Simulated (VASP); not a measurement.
# LaF3 (I4/mmm) in VASP: single point with LDA

Aim: the single point of LaF3 with LDA.

The COD entry that gives the cell may itself be a prediction, so a difference from it is no test against experiment.

All numbers are computed with VASP 6.6.1; they aren't measurements. Logs are shortened: lines on timing, memory, paths and dates and some standing lists are left out, and cuts for length are marked.

### Step 1. The crystal as given

It takes space group I4/mmm (No. 139, tetragonal). Conventional cell: a = 3.817 Å, b = 3.817 Å, c = 6.660 Å, α = 90.00°, β = 90.00°, γ = 90.00°. F (site symmetry -4m2) has 8 F at 2.53 to 2.70 Å and 4 La at 2.53 Å as nearest neighbours. F (site symmetry 4/mmm) is surrounded by 8 F at 2.53 Å and 4 La at 2.70 Å. La (site symmetry 4/mmm) is surrounded by 12 F at 2.53 to 2.70 Å.

Measurements of this composition are mostly on another form, of space group No. 165.

### Step 2. Single point, LDA, non-collinear spin, zero start, spin-orbit coupling

Contents of INCAR:

```
SYSTEM = LaF3
PREC = Accurate
ENCUT = 520
EDIFF = 1E-6
ISMEAR = -1
SIGMA = 0.1
LREAL = .FALSE.
LASPH = .TRUE.
NELM = 150
ALGO = Normal
ISIF = 2
LWAVE = .FALSE.
LCHARG = .TRUE.
MAGMOM = 0 0 0 0 0 0 0 0 0 0 0 0
LORBIT = 11
LSORBIT = .TRUE.
GGA_COMPAT = .FALSE.
LORBMOM = .TRUE.
LMAXMIX = 6
GGA = CA
LVHAR = .TRUE.
NBANDS = 46
```

Contents of KPOINTS:

```
Automatic mesh
0
G
  7 7 7
  0 0 0
```

Contents of POSCAR:

```
LaF3
1.0
   -1.9084971000      1.9084971000      3.3298691800
    1.9084971000     -1.9084971000      3.3298691800
    1.9084971000      1.9084971000     -3.3298691800
F La
3 1
Direct
    0.2500000000      0.7500000000      0.5000000000
    0.7500000000      0.2500000000      0.5000000000
    0.5000000000      0.5000000000      0.0000000000
    0.0000000000      0.0000000000      0.0000000000
```

Potentials or basis: VASP PAW LDA potentials, release 64 (F, La).

Run with:

```console
cat potpaw_LDA.64/F/POTCAR potpaw_LDA.64/La/POTCAR > POTCAR
mpirun -np 1 vasp_ncl > vasp.out
```

OUTCAR:

```text
SYSTEM = LaF3
   PREC = Accurate
   ENCUT = 520
   EDIFF = 1E-6
   ISMEAR = -1
   LREAL = .FALSE.
   LASPH = .TRUE.
   NELM = 150
   ISIF = 2
   LORBIT = 11
   LSORBIT = .TRUE.
   GGA = CA

 ion  position               nearest neighbor table
   1  0.250  0.750  0.500-   4 2.53   4 2.53   4 2.53   4 2.53
   2  0.750  0.250  0.500-   4 2.53   4 2.53   4 2.53   4 2.53
   3  0.500  0.500  0.000-   4 2.70   4 2.70   4 2.70   4 2.70
   4  0.000  0.000  0.000-   2 2.53   1 2.53   1 2.53   2 2.53   1 2.53   2 2.53   2 2.53   1 2.53
                             3 2.70   3 2.70   3 2.70   3 2.70

  LATTYP: Found a body centered tetragonal cell.
 ALAT       =     3.8169942000
 C/A-ratio  =     1.7447598846

  Lattice vectors:

 A1 = (  -1.9084971000,   1.9084971000,   3.3298691800)
 A2 = (   1.9084971000,  -1.9084971000,   3.3298691800)
 A3 = (   1.9084971000,   1.9084971000,  -3.3298691800)

Analysis of symmetry for initial positions (statically):
=====================================================================
 Subroutine PRICEL returns:
 Original cell was already a primitive cell.

 Routine SETGRP: Setting up the symmetry group for a
 body centered tetragonal supercell.

 Subroutine GETGRP returns: Found 16 space group operations
 (whereof 16 operations were pure point group operations)
 out of a pool of 16 trial point group operations.

The static configuration has the point symmetry D_4h.

Analysis of symmetry for dynamics (positions and initial velocities):
=====================================================================
 Subroutine PRICEL returns:
 Original cell was already a primitive cell.

 Routine SETGRP: Setting up the symmetry group for a
 body centered tetragonal supercell.

 Subroutine GETGRP returns: Found 16 space group operations
 (whereof 16 operations were pure point group operations)
 out of a pool of 16 trial point group operations.

The dynamic configuration has the point symmetry D_4h.

Analysis of structural, dynamic, and magnetic symmetry:
=====================================================================
 Subroutine PRICEL returns:
 Original cell was already a primitive cell.

 Routine SETGRP: Setting up the symmetry group for a
 body centered tetragonal supercell.

 Subroutine GETGRP returns: Found 16 space group operations
 (whereof 16 operations were pure point group operations)
 out of a pool of 16 trial point group operations.

The overall configuration has the point symmetry D_4h.

 Subroutine INISYM returns: Found 16 space group operations
 (whereof 16 operations are pure point group operations),
 and found     1 'primitive' translations

----------------------------------------------------------------------------------------

                                     Primitive cell

  volume of cell :      48.5143

  direct lattice vectors                    reciprocal lattice vectors
    -1.908497100  1.908497100  3.329869180     0.000000000  0.261986251  0.150156049
     1.908497100 -1.908497100  3.329869180     0.261986251  0.000000000  0.150156049
     1.908497100  1.908497100 -3.329869180     0.261986251  0.261986251  0.000000000

  length of vectors
     4.286344727  4.286344727  4.286344727     0.301966281  0.301966281  0.370504509

  position of ions in fractional coordinates (direct lattice)
     0.250000000  0.750000000  0.500000000
     0.750000000  0.250000000  0.500000000
     0.500000000  0.500000000  0.000000000
     0.000000000  0.000000000  0.000000000

  ion indices of the primitive-cell ions
   primitive index   ion index
                 1           1
                 2           2
[... 123 lines left out ...]
  free energy    TOTEN  =       -29.35928692 eV

  energy without entropy =      -29.35928692  energy(sigma->0) =      -29.35928692

 E-fermi :   6.4270     XC(G=0): -11.7493

 val. band max:        4.1372962604   @ k =   0.0000   0.0000   0.0000
 cond. band min:       9.2181906788   @ k =  -0.4286   0.4286   0.0000
 fundamental gap:      5.0808944184
 Fermi energy:         6.4270004824

 k-point     1 :       0.0000    0.0000    0.0000
  band No.  band energies     occupation
      1     -25.1874      1.00000
      2     -25.1874      1.00000
      3     -16.4922      1.00000
      4     -16.4922      1.00000
      5     -15.8831      1.00000
      6     -15.8831      1.00000
[... 1117 lines left out ...]
     43       9.7598      0.00000
     44       9.7598      0.00000

 [... further k-points ...]

 [bands above 44 left out]

------------------------ aborting loop because EDIFF is reached ----------------------------------------

  FORCE on cell =-STRESS in cart. coord.  units (eV):
  Direction    XX          YY          ZZ          XY          YZ          ZX
  --------------------------------------------------------------------------------------
  -------------------------------------------------------------------------------------
  Total       -2.0192003     -2.0192003     -2.2022014      0.0000000     -0.0000000      0.0000000
  in kB      -66.6837204    -66.6837204    -72.7272968      0.0000000     -0.0000000      0.0000000
  external PRESSURE =     -68.6982458 kB  Pullay stress =       0.0000000 kB

 VOLUME and BASIS-vectors are now :
 -----------------------------------------------------------------------------
  energy-cutoff  :      520.00
  volume of cell :       48.51
      direct lattice vectors                 reciprocal lattice vectors
    -1.908497100  1.908497100  3.329869180     0.000000000  0.261986251  0.150156049
     1.908497100 -1.908497100  3.329869180     0.261986251  0.000000000  0.150156049
     1.908497100  1.908497100 -3.329869180     0.261986251  0.261986251  0.000000000

 POSITION                                       TOTAL-FORCE (eV/Angst)
 -----------------------------------------------------------------------------------
      1.90850      0.00000      1.66493         0.000000      0.000000     -0.000000
      0.00000      1.90850      1.66493        -0.000000     -0.000000      0.000000
      0.00000      0.00000      3.32987         0.000000      0.000000      0.000000
      0.00000      0.00000      0.00000         0.000000      0.000000      0.000000
 -----------------------------------------------------------------------------------
    total drift:                               -0.000000     -0.000000     -0.000000

  FREE ENERGIE OF THE ION-ELECTRON SYSTEM (eV)
  ---------------------------------------------------
  free  energy   TOTEN  =       -29.3592869173 eV

  energy  without entropy=      -29.3592869172  energy(sigma->0) =      -29.35928692

 orbital moment (x)

 # of ion     p       d       f       tot
 ------------------------------------------------
  1         0.000   0.000   0.000   0.000
  2         0.000   0.000   0.000   0.000
  3        -0.000   0.000   0.000  -0.000
  4        -0.000   0.000  -0.000  -0.000
 ------------------------------------------------
            0.000   0.000  -0.000   0.000

 orbital moment (y)

 # of ion     p       d       f       tot
 ------------------------------------------------
  1        -0.000   0.000   0.000  -0.000
  2        -0.000   0.000   0.000  -0.000
  3         0.000   0.000   0.000   0.000
  4         0.000   0.000  -0.000  -0.000
 ------------------------------------------------
           -0.000   0.000  -0.000  -0.000

 orbital moment (z)

 # of ion     p       d       f       tot
 ------------------------------------------------
  1         0.000   0.000   0.000   0.000
  2         0.000   0.000   0.000   0.000
  3         0.000   0.000   0.000   0.000
  4         0.000   0.000   0.000   0.000
 ------------------------------------------------
            0.000   0.000   0.000   0.000

 Spin-Orbit-Coupling matrix elements

 Ion:    1  E_soc:     -0.0005534
 l=   1
     0.0000000    -0.0000976    -0.0000814
    -0.0000976     0.0000000    -0.0000976
    -0.0000814    -0.0000976     0.0000000
 l=   2
     0.0000000     0.0000000     0.0000000     0.0000000     0.0000000
     0.0000000     0.0000000     0.0000000     0.0000000     0.0000000
     0.0000000     0.0000000     0.0000000     0.0000000     0.0000000
     0.0000000     0.0000000     0.0000000     0.0000000     0.0000000
     0.0000000     0.0000000     0.0000000     0.0000000     0.0000000
 l=   3
     0.0000000     0.0000000     0.0000000     0.0000000     0.0000000     0.0000000     0.0000000
     0.0000000     0.0000000     0.0000000     0.0000000     0.0000000     0.0000000     0.0000000
     0.0000000     0.0000000     0.0000000     0.0000000     0.0000000     0.0000000     0.0000000
     0.0000000     0.0000000     0.0000000     0.0000000     0.0000000     0.0000000     0.0000000
[... 49 lines left out ...]
 l=   2
     0.0000000    -0.0000753     0.0000000    -0.0000753    -0.0002790
    -0.0000753     0.0000000    -0.0002050    -0.0000869    -0.0000802
     0.0000000    -0.0002050     0.0000000    -0.0002050     0.0000000
    -0.0000753    -0.0000869    -0.0002050     0.0000000    -0.0000802
    -0.0002790    -0.0000802     0.0000000    -0.0000802     0.0000000
 l=   3
     0.0000000    -0.0000070     0.0000000     0.0000000     0.0000000    -0.0000073    -0.0000372
    -0.0000070     0.0000000    -0.0000108     0.0000000    -0.0000108    -0.0000213    -0.0000070
     0.0000000    -0.0000108     0.0000000    -0.0000266    -0.0000044    -0.0000156     0.0000000
     0.0000000     0.0000000    -0.0000266     0.0000000    -0.0000266     0.0000000     0.0000000
     0.0000000    -0.0000108    -0.0000044    -0.0000266     0.0000000    -0.0000156     0.0000000
    -0.0000073    -0.0000213    -0.0000156     0.0000000    -0.0000156     0.0000000    -0.0000073
    -0.0000372    -0.0000070     0.0000000     0.0000000     0.0000000    -0.0000073     0.0000000

 total charge

# of ion       s       p       d       f       tot
--------------------------------------------------
    1        1.730   4.355   0.000   0.000   6.085
    2        1.730   4.355   0.000   0.000   6.085
    3        1.728   4.336   0.000   0.000   6.064
    4        2.014   5.713   0.430   0.182   8.338
--------------------------------------------------
tot          7.202  18.759   0.430   0.182  26.572

 magnetization (x)

# of ion       s       p       d       f       tot
--------------------------------------------------
    1        0.000   0.000   0.000   0.000   0.000
    2       -0.000   0.000   0.000   0.000  -0.000
    3        0.000  -0.000   0.000   0.000  -0.000
    4       -0.000   0.000   0.000   0.000  -0.000
--------------------------------------------------
tot         -0.000  -0.000   0.000   0.000  -0.000

 magnetization (y)

# of ion       s       p       d       f       tot
--------------------------------------------------
    1       -0.000   0.000   0.000   0.000  -0.000
    2        0.000  -0.000   0.000   0.000  -0.000
    3        0.000   0.000   0.000   0.000   0.000
    4        0.000   0.000  -0.000  -0.000   0.000
--------------------------------------------------
tot          0.000  -0.000  -0.000  -0.000  -0.000

 magnetization (z)

# of ion       s       p       d       f       tot
--------------------------------------------------
    1        0.000   0.000   0.000   0.000   0.000
    2        0.000   0.000   0.000   0.000   0.000
    3        0.000   0.000   0.000   0.000   0.000
    4        0.000   0.000  -0.000   0.000  -0.000
--------------------------------------------------
tot          0.000   0.000  -0.000   0.000  -0.000
```

It took 96 s on 1 thread of Intel Xeon 6975P-C (Granite Rapids), shared host; peak memory 0.33 GiB.

What came out:

* Free energy: -29.3593 eV
* Pressure: -6.9 GPa
* Net moment: 0.00 μB per cell
* Valence electrons inside the program's atomic spheres: F 6.08, 6.06; La 8.34

Stress tensor (GPa, compression positive):
```
-6.67  0.00  0.00
 0.00 -6.67  0.00
 0.00  0.00 -7.27
```

Moments on the atoms (μB; x, y, z):
```
F   0.00 0.00 0.00
F   0.00 0.00 0.00
F   0.00 0.00 0.00
La  0.00 0.00 0.00
```
